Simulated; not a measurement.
Method: DFT PBE+D3(BJ), scalar-relativistic, plane waves, PAW. All cells share a 420 eV cutoff and Γ-centred k meshes spaced at most about 0.3 Å⁻¹ (2π included). No spin polarisation.

All energies are static (0 K, no zero-point motion).

Compare these two cells of Al2O3, each relaxed at this level.

A.

Space group C2/m (No. 12). a = 11.834 Å, b = 2.923 Å, c = 5.644 Å, α = 90.00°, β = 104.03°, γ = 90.00°
```json
{"atom": "Al", "site": "4i", "symmetry": "m", "x": "0.0907", "y": "0.0000", "z": "0.7961"}
{"atom": "Al", "site": "4i", "symmetry": "m", "x": "0.3419", "y": "0.0000", "z": "0.6831"}
{"atom": "O", "site": "4i", "symmetry": "m", "x": "0.1619", "y": "0.0000", "z": "0.1090"}
{"atom": "O", "site": "4i", "symmetry": "m", "x": "0.4951", "y": "0.0000", "z": "0.2565"}
{"atom": "O", "site": "4i", "symmetry": "m", "x": "0.3269", "y": "0.5000", "z": "0.4340"}
```

B.

Space group Pmm2 (No. 25). a = 3.038 Å, b = 8.982 Å, c = 3.524 Å, α = 90.00°, β = 90.00°, γ = 90.00°
```json
{"atom": "Al", "site": "2g", "symmetry": "m..", "x": "0.0000", "y": "0.7826", "z": "0.2349"}
{"atom": "Al", "site": "1d", "symmetry": "mm2", "x": "0.5000", "y": "0.5000", "z": "0.4959"}
{"atom": "Al", "site": "1c", "symmetry": "mm2", "x": "0.5000", "y": "0.0000", "z": "0.7381"}
{"atom": "O", "site": "2h", "symmetry": "m..", "x": "0.5000", "y": "0.3202", "z": "0.2493"}
{"atom": "O", "site": "1c", "symmetry": "mm2", "x": "0.5000", "y": "0.0000", "z": "0.2383"}
{"atom": "O", "site": "1b", "symmetry": "mm2", "x": "0.0000", "y": "0.5000", "z": "0.7244"}
{"atom": "O", "site": "2g", "symmetry": "m..", "x": "0.0000", "y": "0.8575", "z": "0.7390"}
```

Question: Which form is favoured at zero pressure, and by what margin per atom?

Answer: A is lower, by 110 meV/atom. A has space group C2/m (No. 12), 9.5 Å³/atom and a gap of 4.63 eV on its mesh; B has space group Pmm2 (No. 25), 9.6 Å³/atom and a gap of 3.80 eV. Counting O atoms around Al (those within 1.25 times the shortest such distance or 1.15 times the sum of covalent radii; a plus sign parts nearer from farther groups; a slash parts the counts of unlike sites), A has Al 4/6 and B has Al 4/2+4. In A, around Al on its first site lie 4 O at 1.76–1.80 Å; Al on its second site has 6 O at 1.88–2.01 Å; O on its first site has 1 Al at 1.76 Å and 2 Al at 1.88 Å; 2 more sites not described. In B, around Al on a site of symmetry m lie 4 O at 1.78–1.90 Å; Al on a site of symmetry mm2 is surrounded by 2 O at 1.72 Å and 2 O at 1.83 Å; O on a site of symmetry m has 3 Al at 1.78–1.83 Å; 4 more sites not described. Origin: A, reached from a cell as deposited in COD; B, reached from a cell as deposited in COD (its symmetry changed). The lowest form computed isn't among them: it has the corundum type, space group R-3c (No. 167), 8.6 Å³/atom, is reached from a Materials Project cell and lies 30 meV/atom below the best shown.

Kohn–Sham gaps at this level usually fall short of measured ones. Some candidate types were left out of the draw beforehand, so a known form may be missing.
